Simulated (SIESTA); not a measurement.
The system is Si.

```
Si
1.0
     0.00000    2.72185    2.72185
     2.72185    0.00000    2.72185
     2.72185    2.72185    0.00000
Si
2
Direct
  0.50000 0.50000 0.50000
  0.75000 0.75000 0.75000
```

Base run:

```yaml
Program: SIESTA 5.4.2
Functional: PBE
Potentials_or_basis: PseudoDojo 0.4 standard (PBE files)
Basis: TZP (energy shift 0.002 Ry)
Grid_cutoff: 500 Ry
Energy_shift: 0.002 Ry
k_mesh: 8 × 8 × 8
Occupations: fermi-dirac, width 0.05 eV
Spin: no spin polarisation
```

Its results: band gap on the k mesh 0.63 eV, indirect (least direct gap 2.56 eV); pressure 2.3 GPa.

After a change of settings the same cell gave: band gap on the k mesh 1.15 eV, indirect (least direct gap 2.75 eV); pressure 5.3 GPa. Which change was it?
A. functional from PBE to vdW-DF-C09; basis from TZP (energy shift 0.002 Ry) to DZP (energy shift 0.002 Ry)
B. functional from PBE to RGE2; basis from TZP (energy shift 0.002 Ry) to DZP (energy shift 0.002 Ry)
C. basis from TZP (energy shift 0.002 Ry) to DZ (energy shift 0.02 Ry); energy shift from 0.002 Ry to 0.02 Ry

C.

Caveats: the basis of atomic orbitals isn't converged, which shifts pressures, moduli and gaps; the basis has no polarisation orbitals (some runs).

Wall-clock times with 2 atoms in the input: PBE band structure (2 runs), 3.1 to 35 s each; RGE2 band structure, 27 s; vdW-DF-C09 band structure, 32 s. They ran on one thread of Intel Xeon 6975P-C (Granite Rapids). Launch command of the longest: `siesta Si.fdf > Si.out 2>&1`. The times give a sense of scale, and aren't a controlled comparison. The hosts were shared, so the times are rough.
